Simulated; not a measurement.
TlBiTe$_{2}$: do energies and stresses tell the same story?

These are results of DFT PBE, scalar-relativistic, plane waves, PAW, not measurements.

Plane waves to 420 eV, a k mesh through Γ of 9×9×9 on the computed 4-atom cell and Gaussian smearing (0.02 eV); no spin polarisation.

Relaxed cell: R-3m, a = 4.584 Å, b = 4.584 Å, c = 23.949 Å, α = 90.00°, β = 90.00°, γ = 120.00°, 4 atoms in the primitive cell. Whether it is the stable form of this composition wasn't checked.

Energies at zero smearing and pressures from the stress tensor, at volumes with shape and atoms relaxed:
| V (Å³/atom) | E − E(first) (meV/atom) | P (GPa) |
| --- | --- | --- |
| 33.051 | 0.00 | 3.36 |
| 34.141 | -18.13 | 2.03 |
| 35.230 | -28.01 | 0.93 |
| 36.320 | -31.02 | -0.01 |
| 37.410 | -28.26 | -0.79 |
| 38.499 | -20.74 | -1.43 |
| 39.952 | -4.64 | -2.12 |

Q: Check P = −dE/dV between neighbouring volumes, and get the bulk modulus from the pressures alone.

A: With 1 eV/Å³ = 160.2 GPa:
```tsv
middle V (Å³/atom)	−ΔE/ΔV (GPa)	mean P (GPa)
33.596	2.666	2.698
34.686	1.452	1.480
35.775	0.443	0.457
36.865	-0.406	-0.402
37.954	-1.106	-1.109
39.226	-1.775	-1.775
```

The two differ by 0.03 GPa at most. The mean of two end pressures misses the average over a step by about ΔV² P″/12, up to 0.02 GPa here; with that taken off 0.01 GPa remains. Around V = 36.320 Å³/atom, the two neighbours give B = −V ΔP/ΔV = 36.320 × 1.72 / 2.179 = 28.6 GPa, against B0 = 28.1 GPa from the Birch–Murnaghan fit of the energies.

Spin–orbit coupling is left out, which can shift energies with elements as heavy as these.

Wall-clock times with 4 atoms in the input, where recorded: PBE fixed-volume relaxation (6 runs), 99 s to 2.3 min each; PBE single point, 2.5 min. They ran on one thread of Intel Xeon Platinum 8259CL (Skylake/Cascade Lake). Launch command: `dft run input.yaml --threads 1 --pin off --max-ram 2560MiB --backend cpu --events-out ev --progress --plain --runs-dir out`. This isn't a like-for-like benchmark. The hosts were shared with other jobs. The program was a development build.
